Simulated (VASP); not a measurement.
# NbH2 (Fm-3m) in VASP: notebook, part 2 of 2

VASP 6.6.1.

### 3 Electric field gradients, PBE

File INCAR:

```
ALGO = Normal
EDIFF = 1E-8
ENCUT = 520
GGA = PE
ISIF = 2
ISMEAR = -1
LASPH = T
LCHARG = F
LEFG = T
LREAL = F
LWAVE = F
NBANDS = 14
NELM = 100
PREC = Accurate
SIGMA = 0.03
```

File KPOINTS:

```
k-points
0
Gamma
  15 15 15
```

File POSCAR:

```
NbH2
1.0
    0.0000000000      2.2815000000      2.2815000000
    2.2815000000      0.0000000000      2.2815000000
    2.2815000000      2.2815000000      0.0000000000
Nb H
1 2
Direct
    0.0000000000      0.0000000000      0.0000000000
    0.2500000000      0.2500000000      0.2500000000
    0.7500000000      0.7500000000      0.7500000000
```

Potentials or basis: VASP PAW PBE potentials, release 64 (Nb_sv, H).

On the command line:

```console
$ cat potpaw_PBE.64/Nb_sv/POTCAR potpaw_PBE.64/H/POTCAR > POTCAR
$ mpirun -np 1 vasp_std > vasp.out
```

OUTCAR:

```text
EDIFF = 1E-8
   ENCUT = 520
   GGA = PE
   ISIF = 2
   ISMEAR = -1
   LASPH = T
   LREAL = F
   NELM = 100
   PREC = Accurate

 ion  position               nearest neighbor table
   1  0.000  0.000  0.000-
   2  0.250  0.250  0.250-
   3  0.750  0.750  0.750-

  LATTYP: Found a face centered cubic cell.
 ALAT       =     4.5630000000

  Lattice vectors:

 A1 = (   0.0000000000,   2.2815000000,   2.2815000000)
 A2 = (   2.2815000000,   0.0000000000,   2.2815000000)
 A3 = (   2.2815000000,   2.2815000000,   0.0000000000)

Analysis of symmetry for initial positions (statically):
=====================================================================
 Subroutine PRICEL returns:
 Original cell was already a primitive cell.

 Routine SETGRP: Setting up the symmetry group for a
 face centered cubic supercell.

 Subroutine GETGRP returns: Found 48 space group operations
 (whereof 48 operations were pure point group operations)
 out of a pool of 48 trial point group operations.

The static configuration has the point symmetry O_h .

Analysis of symmetry for dynamics (positions and initial velocities):
=====================================================================
 Subroutine PRICEL returns:
 Original cell was already a primitive cell.

 Routine SETGRP: Setting up the symmetry group for a
 face centered cubic supercell.

 Subroutine GETGRP returns: Found 48 space group operations
 (whereof 48 operations were pure point group operations)
 out of a pool of 48 trial point group operations.

The dynamic configuration has the point symmetry O_h .

 Subroutine INISYM returns: Found 48 space group operations
 (whereof 48 operations are pure point group operations),
 and found     1 'primitive' translations

----------------------------------------------------------------------------------------

                                     Primitive cell

  volume of cell :      23.7515

  direct lattice vectors                    reciprocal lattice vectors
     0.000000000  2.281500000  2.281500000    -0.219154065  0.219154065  0.219154065
     2.281500000  0.000000000  2.281500000     0.219154065 -0.219154065  0.219154065
     2.281500000  2.281500000  0.000000000     0.219154065  0.219154065 -0.219154065

  length of vectors
     3.226528243  3.226528243  3.226528243     0.379585976  0.379585976  0.379585976

  position of ions in fractional coordinates (direct lattice)
     0.000000000  0.000000000  0.000000000
     0.250000000  0.250000000  0.250000000
     0.750000000  0.750000000  0.750000000

  ion indices of the primitive-cell ions
   primitive index   ion index
                 1           1
                 2           2
                 3           3

----------------------------------------------------------------------------------------

 KPOINTS: k-points

Automatic generation of k-mesh.
 Grid dimensions read from file:
 generate k-points for:   15   15   15

[... 85 lines left out ...]
  Fermi-wavevector in a.u.,A,eV,Ry     =   1.404564  2.654241 26.841563  1.972799
  Thomas-Fermi vector in A             =   2.527113
   LORBIT       =      0    0 simple, 1 ext, 2 COOP (PROOUT), +10 PAW based schemes
   GGA     = PE    functional components
   LHFCALC =     F    Hartree Fock is set to
   AEXX    =    0.0000 exact exchange contribution
   IVDW    =     0    specifies the selected vdW correction
   LEPSILON=     F    determine dielectric tensor
   LRPA    =     F    only Hartree local field effects (RPA)
 non-spin polarized calculation
  energy-cutoff  :      520.00
  volume of cell :       23.75
 maximum number of plane-waves:       652
   NGX = 11   NGY = 11   NGZ = 11

 number of electron      15.0000000 magnetization

 Free energy of the ion-electron system (eV)
  ---------------------------------------------------
  ext. energy  EPLUGINS =         0.00000000
  ---------------------------------------------------
  free energy    TOTEN  =       -17.72471134 eV

  energy without entropy =      -17.72143959  energy(sigma->0) =      -17.72307547

 E-fermi :   9.9831     XC(G=0): -12.0206

 val. band max:        9.9769907568   @ k =  -0.4667   0.2667   0.1333
 cond. band min:       9.9848005048   @ k =  -0.4000   0.2667   0.0667
 fundamental gap:      0.0078097480
 Fermi energy:         9.9830851379

 k-point     1 :       0.0000    0.0000    0.0000
  band No.  band energies     occupation
      1     -45.4695      2.00000
      2     -21.2392      2.00000
      3     -21.2392      2.00000
      4     -21.2392      2.00000
      5      -0.7353      2.00000
      6       8.6275      2.00000
      7       8.6275      2.00000
      8       8.6275      2.00000
      9       8.7366      2.00000
     10      11.2228      0.00000
     11      11.2228      0.00000
     12      22.1568      0.00000
     13      23.3382      0.00000
     14      23.3382      0.00000
[... 377 lines left out ...]
      1     -45.4398      2.00000
      2     -21.4395      2.00000
      3     -21.2964      2.00000
      4     -21.2923      2.00000
      5       0.3039      2.00000
      6       5.1974      2.00000
      7       9.1975      2.00000
      8       9.2451      2.00000
      9      10.1133      0.02573
     10      11.5426      0.00000
     11      13.2889      0.00000
     12      19.5687      0.00000
     13      23.5738      0.00000
     14      23.7657      0.00000

 [... further k-points ...]

------------------------ aborting loop because EDIFF is reached ----------------------------------------

  FORCE on cell =-STRESS in cart. coord.  units (eV):
  Direction    XX          YY          ZZ          XY          YZ          ZX
  --------------------------------------------------------------------------------------
  -------------------------------------------------------------------------------------
  Total       -0.1206586     -0.1206586     -0.1206586      0.0000000     -0.0000000      0.0000000
  in kB       -8.1391180     -8.1391180     -8.1391180      0.0000000     -0.0000000      0.0000000
  external PRESSURE =      -8.1391180 kB  Pullay stress =       0.0000000 kB

 VOLUME and BASIS-vectors are now :
 -----------------------------------------------------------------------------
  energy-cutoff  :      520.00
  volume of cell :       23.75
      direct lattice vectors                 reciprocal lattice vectors
     0.000000000  2.281500000  2.281500000    -0.219154065  0.219154065  0.219154065
     2.281500000  0.000000000  2.281500000     0.219154065 -0.219154065  0.219154065
     2.281500000  2.281500000  0.000000000     0.219154065  0.219154065 -0.219154065

 POSITION                                       TOTAL-FORCE (eV/Angst)
 -----------------------------------------------------------------------------------
      0.00000      0.00000      0.00000        -0.000000     -0.000000      0.000000
      1.14075      1.14075      1.14075         0.000000      0.000000      0.000000
      3.42225      3.42225      3.42225        -0.000000     -0.000000     -0.000000
 -----------------------------------------------------------------------------------
    total drift:                               -0.000000      0.000000      0.000000

  FREE ENERGIE OF THE ION-ELECTRON SYSTEM (eV)
  ---------------------------------------------------
  free  energy   TOTEN  =       -17.7247113447 eV

  energy  without entropy=      -17.7214395874  energy(sigma->0) =      -17.72307547

 Electric field gradients (V/A^2)
---------------------------------------------------------------------
 ion       V_xx      V_yy      V_zz      V_xy      V_xz      V_yz
---------------------------------------------------------------------
   1      -0.000     0.000    -0.000    -0.000    -0.000    -0.000
   2      -0.000    -0.000     0.000    -0.001    -0.001    -0.001
   3      -0.000    -0.000     0.000    -0.001    -0.001    -0.001
---------------------------------------------------------------------

 Electric field gradients after diagonalization (V/A^2)
 (convention: |V_zz| > |V_xx| > |V_yy|)
----------------------------------------------------------------------
 ion       V_xx      V_yy      V_zz     asymmetry (V_yy - V_xx)/ V_zz
----------------------------------------------------------------------
   1       0.000     0.000    -0.001       0.000
   2       0.001     0.001    -0.003       0.000
   3       0.001     0.001    -0.003       0.000
----------------------------------------------------------------------

           NMR quadrupolar parameters

 Cq : quadrupolar parameter    Cq=e*Q*V_zz/h
 eta: asymmetry parameters     (V_yy - V_xx)/ V_zz
 Q  : nuclear electric quadrupole moment in mb (millibarn)
----------------------------------------------------------------------
 ion       Cq(MHz)       eta       Q (mb)
----------------------------------------------------------------------
   1      -0.000       0.000       1.000
   2      -0.000       0.000       1.000
   3      -0.000       0.000       1.000
----------------------------------------------------------------------
```

It took 24 s on 1 thread of Intel Xeon Platinum 8488C (Sapphire Rapids), shared host; peak memory 0.16 GiB.

What came out:

* Free energy: -17.7247 eV
* Pressure: -0.8 GPa
* Band gap on the k mesh: none (metal or under the smearing width)

Levels at points of the mesh, in eV from the Fermi level:
```csv
k point,band 4,band 5,band 6,band 7,band 8,band 9,band 10,band 11,band 12,band 13
"(0.00, 0.00, 0.00)",-31.22,-10.72,-1.36,-1.36,-1.36,-1.25,1.24,1.24,12.17,13.36
```

Electric field gradients, principal values (V/Å²):
```csv
atom,Vxx,Vyy,Vzz
1 Nb,0.000,0.000,-0.001
2 H,0.001,0.001,-0.003
3 H,0.001,0.001,-0.003
```
